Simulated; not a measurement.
# KMnF3 (Pm-3m) under several functionals

Plane-wave DFT with scalar-relativistic PAW potentials. The same structure was relaxed (cell and atoms, symmetry kept) in separate runs at each level; U_eff on d shells: Mn 3.9 eV. Spin is collinear.

```tsv
level	cutoff (eV)	k mesh	V (Å³/atom)	a (Å)	gap (eV)	B0 (GPa)	largest moment (μB)
PBEsol	420	8×8×8	14.617	4.181	1.05	–	4.14
r2SCAN	500	8×8×8	14.679	4.187	2.02	72	4.23
PBE+D3(BJ)	420	8×8×8	15.085	4.225	1.29	–	4.18
PBE+U	420	6×6×6	15.647	4.277	2.70	60	4.27
```

Task: Where does PBE (420 eV, k mesh 8×8×8) fall?

Result: V (Å³/atom) 15.376, a (Å) 4.252, gap (eV) 1.33, largest moment (μB) 4.20. Its volume is between those of PBE+D3(BJ) and PBE+U. The usual order of volumes, PBEsol < PBE, holds here (14.617, 15.376 Å³/atom). As a rule PBEsol, built on the gradient expansion of slowly varying densities, lies between LDA and PBE; PBE's stronger gradient term for exchange weakens bonds. Adding D3 to PBE changes the volume by -1.9 %; the term is attractive, so it pulls cells in. In ionic crystals its C6 for cations, set by coordination number and not by charge, is often too large, so it can pull in too far. The Hubbard U changes PBE's volume by 1.8 %; as a rule localising d electrons weakens their share of the bonding and swells the cell. r2SCAN lies 4.5 % under PBE in volume. B0 goes from 72.3 to 59.6 GPa as the volume grows by 6.6 %; on one curve with B' = 4.6 the volume alone, B ∝ V^(−B'), would give 53.8 GPa, and the rest of the difference is the functional's own stiffness. Each gap belongs to its own cell, so it mixes the functional's effect with that of the volume; gaps are the least found on the k mesh or on a band path.

The state reached may not be the lowest one. The cell holds one magnetic atom, so it can only be ferromagnetic; an antiferromagnetic order may lie lower.

Symmetry holds off the tilts and polar distortions that many cubic perovskites undergo.

Wall-clock times with 5 atoms in the input, where recorded: PBE+U single point (7 runs), 12 to 15 s each; PBE+U cell relaxation, 56 s; PBE+D3(BJ) cell relaxation, 60 s; r2SCAN single point (4 runs), 63 to 76 s each; PBEsol cell relaxation, 71 s; PBE cell relaxation, 82 s; r2SCAN cell relaxation, 1.9 min. They ran on one thread of Arm Neoverse V1 or Intel Xeon at 2.5 GHz (Skylake/Cascade Lake), where recorded. The times give a sense of scale, and aren't a controlled comparison. Some hosts were shared, so the times are rough. The program was a development build.
